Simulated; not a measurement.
# MoPt3: the effect of functional

The system is MoPt3.

```xyz
4
Lattice="2.7929 0.0000 0.0000 0.0000 4.5647 0.0000 0.0000 0.0000 4.8978" Properties=species:S:1:pos:R:3 pbc="T T T"
Pt    0.0000    2.2823    4.1489
Pt    1.3964    0.0000    3.2152
Pt    1.3964    2.2823    1.6553
Mo    0.0000    0.0000    0.7761
```

The cell comes from a database or a generator and needn't be the stable form of this composition.

Alike in all runs:

```yaml
Program: an electronic-structure code
Task: band structure
Potentials_or_basis: all-electron LAPW, scalar-relativistic
Basis_error_allowed: 0.002 eV/atom
k_mesh: 9 × 6 × 6
Occupations: fermi-dirac, width 0.05 eV
Spin: no spin polarisation
```

Q: One run gave: pressure -6.4 GPa; largest force 0.11 eV/Å. Which functional did it use?
A. LDA
B. r2SCAN
C. PBEsol

A: B.

```tsv
functional	cutoff	pressure (GPa)	largest force (eV/Å)
PBEsol	253 eV (chosen from the basis error)	-10.8	0.06
LDA	252 eV (chosen from the basis error)	-15.7	0.06
r2SCAN	253 eV (chosen from the basis error)	-6.4	0.11
```

Wall-clock times with 4 atoms in the input: PBEsol band structure, 4.3 min; LDA band structure, 4.3 min; r2SCAN band structure, 4.9 min. They ran on 2 threads of Arm Neoverse V2. Each time covers all that its run computed. The hosts were shared, and the program was a development build.
